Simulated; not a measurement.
# A run on Ga₂AsP that went wrong

Someone meant to compute Ga₂AsP with PBE, plane waves and PAW and wrote this input.

```yaml
crystal:
  lattice:
    - [1.965109438, 1.134556463, 6.4172648725]
    - [-1.965109438, 1.134556463, 6.4172648725]
    - [0.0, -2.2691129261, 6.4172648725]
  atoms:
    - { symbol: Ga, position: [0.9975557, 0.9975557, 0.9975557] }
    - { symbol: Ga, position: [0.50249104, 0.50249104, 0.50249104] }
    - { symbol: P, position: [0.62501978, 0.62501978, 0.62501978] }
    - { symbol: As, position: [0.12493347, 0.12493347, 0.12493347] }
basis:
  ecutwfc: 110
kpoints:
  mp_grid: { grid: [12, 12, 12] }
hamiltonian:
  xc: pbe
scf:
  occupations: { method: gaussian, width: 0.02 }
  max_iter: 53
output:
  forces: true
  stress: true
  eigenvalues: true
```

Command:

```bash
dft run input.yaml --threads 1 --pin off --max-ram 2560MiB --backend cpu --events-out ev --progress --plain --runs-dir out
```

From the log (HF is the Harris–Foulkes energy, dr2 the density residual in eV):

```text
Pseudopotential: As, paw, valence charge 15, recommended cutoff 420 eV (normal)
Crystal: 4 atoms, lattice volume = 85.845 Å³
Basis set: ecut = 110 eV, 221 PW (Γ), FFT grids on a1−a3, a2−a3, a3, exchange–correlation on 30×30×48 points (8 copies of the dense FFT grid, shifted against one another)
Bands: 28, of which v1, the nominal top of the filled ones, is band 23 counted from 1 (22 counted from 0)
Symmetry: 6 space group operations
Space group: R3m (ITA 160), of the structure as read, at distance tolerance 4.4e-5 Å
k-points: 189 of 1728 (time reversal used)
Initial density: superposition of atomic densities, corrected by the library's trained network
SCF iter   1: HF=-12979.646690 eV  Δρ=5.16e-1  dr2=1.13e2
SCF iter   2: HF=-12863.267670 eV  Δρ=2.01e-1  dr2=1.51e1
SCF iter   3: HF=-12843.556045 eV  Δρ=3.50e-2  dr2=4.43e-1
automatic band count: iteration 3 solves 27 bands in place of 28: the levels show a gap, and the empty bands left out lie too high to hold charge; the band table lists the bands solved (type scf.n_extra_bands for more)
SCF iter   4: HF=-12843.427425 eV  Δρ=5.17e-3  dr2=2.05e-2
automatic band count: iteration 4 solves 28 bands in place of 27: the levels no longer show a gap clear of their residuals, so the SCF keeps every band
   ...
SCF iter   7: HF=-12843.442793 eV  Δρ=9.15e-5  dr2=8.76e-6
SCF iter   8: HF=-12843.441659 eV  Δρ=4.04e-5  dr2=8.76e-7
SCF iter   9: F=-12843.441660 eV  HF=-12843.441660 eV  Δρ=7.24e-6  dr2=4.37e-8
SCF 1 converged in 9 iterations: F = -12843.441660 eV  dr2 = 4.37e-8
SCF converged after 9 iterations
Free energy (F): -12843.441660 eV
E sigma→0 (E₀):  -12843.441650 eV
Entropy (-TS):   -0.000019 eV (-0.005 meV/atom)
Fermi energy:    6.014487 eV
--- Forces (eV/Å), atoms counted from 1 ---
  atom   1  Ga     0.00000000     0.00000000    -7.10899665
  atom   2  Ga     0.00000000    -0.00000000     7.94798596
  atom   3  P      0.00000000    -0.00000000     0.08067903
  atom   4  As     0.00000000     0.00000000    -0.91456150
--- Stress (GPa, compression-positive) ---
      -16.334404       0.000000       0.000000
        0.000000     -16.334404      -0.000000
        0.000000      -0.000000      -8.752402
  P = ⅓ Tr σ = -13.8071 GPa (-138.071 kbar)
```

Question: The run converged, but its numbers aren't those of the intended crystal and state. Why?

Answer: The fault is a cutoff far under the potentials' need. The plane waves can't represent the pseudo-wavefunctions. The cure is the recommended cutoff.

Mended input, as a difference (which also takes the iteration limit of the reference run):

```diff
 basis:
-  ecutwfc: 110
+  ecutwfc: 420
 scf:
-  max_iter: 53
```

The mended run converges, with a pressure of 2.66 GPa, a largest force of 0.038 eV/Å, a gap on the mesh of 1.00 eV. The faulty run's energy lay 83.98 eV per atom higher.

The mended run took 69 s on 1 thread of Arm Neoverse V2, on a shared host, peak memory 0.58 GiB.